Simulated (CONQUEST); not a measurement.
The system is SnSe2.

```
CELL_PARAMETERS angstrom
3.81100 0.00000 0.00000
0.00000 6.13600 0.00000
0.00000 0.00000 6.60085
ATOMIC_POSITIONS crystal
Sn 0.00000 0.00000 0.00000
Sn 0.50000 0.00000 0.50000
Se 0.00000 0.75100 0.33333
Se 0.50000 0.75100 0.83333
Se 0.00000 0.24900 0.66667
Se 0.50000 0.24900 0.16667
```

| Quantity | Value |
| --- | --- |
| Program | CONQUEST 1.3 |
| Task | single point |
| Functional | PBE |
| Potentials or basis | PseudoDojo NC PBE, SZ, grid cutoff 120 Ha |
| k mesh | 7 × 5 × 4 |
| Occupations | fermi-dirac, width 0.05 eV |
| Spin | no spin polarisation |

On this cell: pressure 16.3 GPa; largest force 2.631 eV/Å; band gap on the k mesh 0.74 eV.

The same run follows on a disturbed copy (atoms moved at random, drawn with an rms of 0.05 Å):

```xyz
6
Lattice="3.8110 0.0000 0.0000 0.0000 6.1360 0.0000 0.0000 0.0000 6.6008" Properties=species:S:1:pos:R:3 pbc="T T T"
Sn    1.8960    6.1245    3.2903
Sn    3.8015    6.1245    6.5907
Se    0.0300    4.5987    2.2079
Se    1.9355    4.5987    5.5084
Se    0.0071    1.5534    4.4001
Se    1.9126    1.5534    1.0996
```

Q: What does the disturbed cell give?

A: The energy moves by -25.5 meV/atom; pressure 15.5 GPa; largest force 2.613 eV/Å; band gap on the k mesh 0.72 eV.

Forces on the atoms (eV/Å):
```
Sn   0.331  0.415  0.164
Sn   0.331  0.415  0.164
Se  -0.257 -2.596 -0.149
Se  -0.257 -2.596 -0.149
Se  -0.054  2.163 -0.008
Se  -0.054  2.163 -0.008
```

Stress tensor (GPa, compression positive):
```
16.01  0.58  0.33
 0.58 14.70  0.28
 0.33  0.28 15.85
```

Caveats: the atomic basis is small; spin-orbit coupling is left out, which moves the levels of the heavy elements; an odd mesh through Γ misses points on the zone boundary, where band edges often lie; the basis of atomic orbitals isn't converged, which shifts pressures, moduli and gaps; the box holds several primitive cells, so bands are folded and the points are those of the box's own zone (some runs); so large a pressure means that the cell lies far from this level's equilibrium, or that cutoff or potentials fall short (some runs); this functional lacks dispersion, which binds the layers, so the pressure and a relaxed spacing across them are unreliable (some runs).

Cost: of two timed runs behind this (PBE single point), the shorter took 38 s of wall time and the longer 43 s, on one thread of Intel Xeon Platinum 8175M (Skylake/Cascade Lake). Launch command: `Conquest`. The hosts were shared, so the times are rough.
